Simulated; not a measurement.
Runs of the program on YN. Symmetry: Fm-3m, No. 225, cubic system. The conventional cell has a = 4.877 Å, b = 4.877 Å, c = 4.877 Å, α = 90.00°, β = 90.00°, γ = 90.00°. Around Y (site symmetry m-3m) lie 6 N at 2.44 Å. N (site symmetry m-3m) has 6 Y at 2.44 Å as nearest neighbours.

| task | level | potentials or basis | k mesh | cutoff (eV) | smearing | basis error allowed | mesh quality | gap on the mesh (eV) | pressure (GPa) | V0 of scaled cells (Å³/atom) | B0 (GPa) |
| --- | --- | --- | --- | --- | --- | --- | --- | --- | --- | --- | --- |
| equation of state | PBEsol | all-electron LAPW, scalar-relativistic | 9 × 9 × 9 | - | fermi-dirac 0.05 eV | 0.0005 eV/atom | not flagged | - | - | 14.32 | 171 |
| phonons | PBE | all-electron LAPW, scalar-relativistic | 9 × 9 × 9 | 240 | fermi-dirac 0.05 eV | 0.002 eV/atom | not flagged | 0.24 | - | - | - |
| single point | PBE | all-electron LAPW, scalar-relativistic | 5 × 5 × 5 | 216 | fermi-dirac 0.03 eV | 0.003 eV/atom | coarse | 0.34 | (a) | - | - |
| equation of state | PBE | all-electron LAPW, scalar-relativistic | 9 × 9 × 9 | - | fermi-dirac 0.05 eV | 0.0005 eV/atom | not flagged | - | - | 14.76 | 159 |
| Wannier functions | PBE | all-electron PAW datasets made for the crystal | 9 × 9 × 9 | 310 | fixed | - | not flagged | 0.24 | (b) | - | - |

Alike in all rows: no spin polarisation; cell as given.

Question: Fill in the values left out.

Answer: (a) 3.3; (b) 3.0.

Caveats: some runs use coarse meshes; an odd mesh through Γ misses points on the zone boundary, where band edges often lie (some runs).

A k mesh can miss the band edges, and the runs leave out spin-orbit coupling on Y.

Not every run made on this cell is shown here.

Run times: 5 timed runs behind this needed 0.8 to 53 s of wall time each (median 42 s), on one thread of various AMD EPYC, Arm Neoverse and Intel Xeon processors. Among them: PBE single point (2 atoms), 0.8 s; PBE equation of state (2 atoms), 42 s; PBEsol equation of state (2 atoms), 49 s; PBE phonon run, 53 s. Each time covers all that its run computed. The hosts were shared with other jobs. The program was a development build.
